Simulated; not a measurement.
# MgO: checking an input

We look at MgO: an experimental structure (space group Fm-3m), with 2 atoms per cell. The computed pressure is over 10 GPa in size, so the cell is far from the computed equilibrium volume. Source: COD entry 9006475; the sample's temperature and pressure aren't taken into account, and it need not be the stable phase.

These are results of an electronic-structure code, DFT, r2SCAN, PAW, plane waves, scalar-relativistic, not measurements.

```yaml
crystal:
  lattice:
    - [0.0, 2.18705, 2.18705]
    - [2.18705, 0.0, 2.18705]
    - [2.18705, 2.18705, 0.0]
  atoms:
    - { symbol: Mg, position: [0.0, 0.0, 0.0] }
    - { symbol: O, position: [0.5, 0.5, 0.5] }
hamiltonian:
  xc: r2scan
  pseudopotentials: { kind: paw }
basis:
  ecutwfc: 500
kpoints:
  mp_grid: { grid: [8, 8, 8] }
scf:
  occupations: { method: fermi_dirac, width: 0.05 }
  lower_state_search: "off"
  mixing: { algorithm: pulay2 }
output:
  forces: true
  stress: true
```

Gaps of semilocal functionals run low against measured ones.

Command:
```sh
dft run input.yaml --threads 2 --pin off --max-ram 5120MiB --backend cpu --events-out ev --progress --plain --runs-dir out
```

Machine: 2 threads of Arm Neoverse V2 (shared host).

Q: Does the program run this input?

A: No, it refuses it: YAML parse error: error: line 19 column 24: unknown variant `pulay2`, expected one of auto, anderson, broyden, msr1 [...]

Q: What has to change?

A: The fault: unknown mixer pulay2. Name one of the mixers that the message lists, or leave the key out. Without it the same cell converges in 6 iterations, with a gap of 4.56 eV on the k-mesh.
